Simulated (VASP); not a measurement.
Runs of VASP 6.6.1 on ScGa3. The structure is cubic, space group Pm-3m (No. 221). The conventional cell has a = 4.095 Å, b = 4.095 Å, c = 4.095 Å, α = 90.00°, β = 90.00°, γ = 90.00°. Ga (site symmetry 4/mmm) is surrounded by 8 Ga at 2.90 Å and 4 Sc at 2.90 Å. Around Sc (site symmetry m-3m) lie 12 Ga at 2.90 Å. 

```tsv
task	level	potentials or basis	cell	cutoff (eV)	smearing	k mesh for the DOS	occupations for the DOS	gap on the mesh (eV)	pressure (GPa)
relaxation of cell and atoms	PBEsol+D3(BJ)	VASP PAW PBE potentials, release 54 (Ga_d, Sc_sv)	relaxed	600	methfessel-paxton 0.1 eV	-	-	none	0.0
electrostatic potential	BEEF-vdW	VASP PAW PBE potentials, release 64 (Ga_d, Sc_sv)	as given	520	gaussian 0.05 eV	-	-	none	(a)
single point	RPBE	VASP PAW PBE potentials, release 64 (Ga_d_GW, Sc_sv_GW)	as given	550	gaussian 0.02 eV	-	-	none	2.4
atomic charges	revPBE+D3(BJ)	VASP PAW PBE potentials, release 64 (Ga, Sc_sv)	as given	500	methfessel-paxton 0.2 eV	-	-	none	-3.8
```

Alike in all rows: no spin polarisation; k mesh 7 × 7 × 7.

Problem. Fill in the values left out.

Solution. (a) 1.9.

Caveats: the PAW data sets were made with another functional, which shifts forces and pressure a little; pairwise dispersion overbinds metals, which lowers pressure and volume (some runs).

A k mesh can miss the band edges, and the runs leave out spin-orbit coupling on Ga.

A gap of «none» marks a metal or a gap under the smearing width.

The runs don't all hold the same shells in valence.

Cost: 4 timed runs behind this (inputs of 4 atoms) took 31 s to 3.3 min of wall time each, on one MPI rank of Intel Xeon Platinum 8488C (Sapphire Rapids). Among them: RPBE single point, 86 s; PBEsol+D3(BJ) cell relaxation, 3.3 min. Each time covers all that its run computed. The hosts were shared with other jobs, which can slow a run.
